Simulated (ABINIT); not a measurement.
The system is NbRu.

```xyz
2
Lattice="2.3289 -1.6371 0.0000 2.3289 1.6371 0.0000 -0.0145 0.0000 4.2371" Properties=species:S:1:pos:R:3 pbc="T T T"
Ru    2.3217    0.0000    2.1185
Nb    0.0000    0.0000    0.0000
```

The cell comes from a database or a generator and needn't be the stable form of this composition.

Base run:

```yaml
Program: ABINIT 10.8.3 (patched build)
Functional: RPBE
Potentials_or_basis: JTH PAW PBE v2.0
Cutoff: 517 eV
k_mesh: 10 × 10 × 6
Occupations: fermi-dirac, width 0.05 eV
Spin: no spin polarisation
```

Its results: band gap on the k mesh none (metal or under the smearing width); pressure 0.5 GPa.

Q: After a change of settings the same cell gave: band gap on the k mesh none (metal or under the smearing width); pressure -2.8 GPa. Which change was it?
A. functional from RPBE to WC
B. functional from RPBE to PBE
C. functional from RPBE to LDA
D. functional from RPBE to BLYP

A: B.

PBE binds more tightly than RPBE, so the same cell stands under less pressure.

Caveats: the PAW data sets were made with another functional, which shifts forces and pressure a little (some runs).

Timing: 12 timed runs behind this (inputs of 2 atoms) needed 73 s to 4.9 min of wall time each (median 81 s), on one thread of Arm Neoverse V2. Among them: LDA single point, 79 s; RPBE single point, 80 s; BLYP single point, 81 s; PBE single point, 81 s. The times give a sense of scale, and aren't a controlled comparison. The hosts were shared with other jobs.
